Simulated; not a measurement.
The system is YN.

```
CELL_PARAMETERS angstrom
0.00000 2.64799 2.64799
2.64799 0.00000 2.64799
2.64799 2.64799 0.00000
ATOMIC_POSITIONS crystal
Y 0.00000 0.00000 0.00000
N 0.25000 0.25000 0.25000
```

The cell comes from a database or a generator and needn't be the stable form of this composition.

Base run:

```yaml
Program: an electronic-structure code
Functional: HSE06
Potentials_or_basis: all-electron PAW datasets made for the crystal
Cutoff: 310 eV (chosen from the basis error)
k_mesh: 6 × 6 × 6
Occupations: fermi-dirac, width 0.05 eV
Spin: no spin polarisation
```

Its results: band gap on the k mesh 3.02 eV, indirect (least direct gap 3.27 eV); pressure -2.8 GPa.

The run is repeated on the same cell with these changes: functional from HSE06 to PBE0. What comes out?

Band gap on the k mesh 3.70 eV, indirect (least direct gap 3.99 eV); pressure -2.7 GPa.

A k mesh can miss the band edges.

Wall-clock times with 2 atoms in the input: PBE0 single point, 3.3 min; HSE06 single point, 3.6 min. They ran on one thread of Arm Neoverse V1. Each time covers all that its run computed. The hosts were shared with other jobs. The program was a development build.
